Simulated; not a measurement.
# Co$_{3}$W: a faulty run and its cure

Someone meant to compute Co$_{3}$W with PBE, plane waves and PAW and wrote this input.

```yaml
crystal:
  lattice:
    - [5.1199999708, 0.0, 0.0]
    - [-2.5599999854, 4.4340500421, 0.0]
    - [0.0, 0.0, 4.12]
  atoms:
    - { symbol: Co, position: [0.833, 0.666, 0.25], spin: 0.44 }
    - { symbol: Co, position: [0.167, 0.833, 0.75], spin: 0.44 }
    - { symbol: Co, position: [0.334, 0.167, 0.25], spin: 0.44 }
    - { symbol: Co, position: [0.167, 0.334, 0.75], spin: 0.44 }
    - { symbol: Co, position: [0.833, 0.167, 0.25], spin: 0.44 }
    - { symbol: Co, position: [0.666, 0.833, 0.75], spin: 0.44 }
    - { symbol: W, position: [0.3333333333, 0.6666666667, 0.25], spin: -0.15 }
    - { symbol: W, position: [0.6666666667, 0.3333333333, 0.75], spin: -0.15 }
basis:
  ecutwfc: 420
kpoints:
  mp_grid: { grid: [12, 12, 10] }
hamiltonian:
  xc: pbe96
scf:
  occupations: { method: gaussian, width: 0.1 }
output:
  forces: true
  stress: true
  eigenvalues: true
  populations: true
magnetization:
  spin_polarized: true
```

Command:

```bash
dft run input.yaml --threads 2 --pin off --max-ram 5120MiB --backend cpu --events-out ev --progress --plain --runs-dir out
```

The program printed:

```text
Error: YAML parse error: error: line 20 column 7: hamiltonian.xc: unknown variant `pbe96`, expected one of `lda`, `lda-pw`, `pw92`, `pbe`, `pbesol`, `rpbe`, `revpbe`, `blyp`, `pbe0`, `revpbe0`, `b3lyp`, `b3lyp5`, `hse06`, `wpbeh`, `hiss`, `lc_wpbe`, `cam_b3lyp`, `hf`, `r2scan`, `r2scanh`, `r2scan0`, `r2scan50`
  --> <input>:20:7
   |
18 |   mp_grid: { grid: [12, 12, 10] }
19 | hamiltonian:
20 |   xc: pbe96
   |       ^ hamiltonian.xc: unknown variant `pbe96`, expected one of `lda`, `lda-pw`, `pw92`, `pbe`, `pbesol`, `rpbe`, `revpbe`, `blyp`, `pbe0`, `revpbe0`, `b3lyp`, `b3lyp5`, `hse06`, `wpbeh`, `hiss`, `lc_wpbe`, `cam_b3lyp`, `hf`, `r2scan`, `r2scanh`, `r2scan0`, `r2scan50`
21 | scf:
22 |   occupations: { method: gaussian, width: 0.1 }
   |
```

**Question.** What is the cause?
A. A functional's name that the program doesn't know
B. An SCF threshold too tight for the iterations allowed
C. A Hubbard U on a shell that the atom lacks
D. A smearing wider than the gap allows
E. One k-point for a metal

**Answer.** A. The name isn't in the program's list. The cure is a listed name.

The change to the input:

```diff
 hamiltonian:
-  xc: pbe96
+  xc: pbe
```

The mended run converges, with no gap, site moments (μB) Co +0.40 (×6), W -0.14 (×2).

The mended run took 4.2 min on 2 threads of Intel(R) Xeon(R) Processor @ 2.50GHz (Skylake/Cascade Lake), with other jobs on the host, peak memory 1.4 GiB.